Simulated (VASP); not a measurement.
Crystal: Cs2InAgCl6.

```
Cs In Ag Cl
1.0
     0.00000    5.23450    5.23450
     5.23450    0.00000    5.23450
     5.23450    5.23450    0.00000
Cs In Ag Cl
2 1 1 6
Cartesian
  7.8517 7.8517 7.8517
  2.6172 2.6172 2.6172
  0.0000 0.0000 0.0000
  5.2345 5.2345 5.2345
  5.2345 5.2345 7.9586
  5.2345 5.2345 2.5104
  5.2345 7.9586 5.2345
  7.9586 5.2345 5.2345
  5.2345 2.5104 5.2345
  2.5104 5.2345 5.2345
```

Base run:

- Program: VASP 6.6.1
- Functional: LDA
- Potentials or basis: VASP PAW LDA potentials, release 64 (Cs_sv, In_d, Ag, Cl)
- Cutoff: 520 eV
- k mesh: 4 × 4 × 4
- Occupations: fermi-dirac, width 0.05 eV
- Spin: no spin polarisation

Its results: band gap on the k mesh 0.94 eV, direct.

Problem. The run is repeated on the same cell with these changes: functional from LDA to PBE; potentials or basis from VASP PAW LDA potentials, release 64 (Cs_sv, In_d, Ag, Cl) to VASP PAW PBE potentials, release 64 (Cs_sv, In_d, Ag, Cl). What comes out?

Solution. Band gap on the k mesh 1.18 eV, direct.

Caveats: spin-orbit coupling is left out, which moves the levels of the heavy elements.

Wall-clock times with 10 atoms in the input: LDA band structure, 58 min; PBE band structure, 66 min. They ran on one MPI rank of Intel Xeon Platinum 8375C (Ice Lake). Launch command: `mpirun -np 1 vasp_std > vasp.out`. This isn't a like-for-like benchmark. The hosts were shared, so the times are rough.
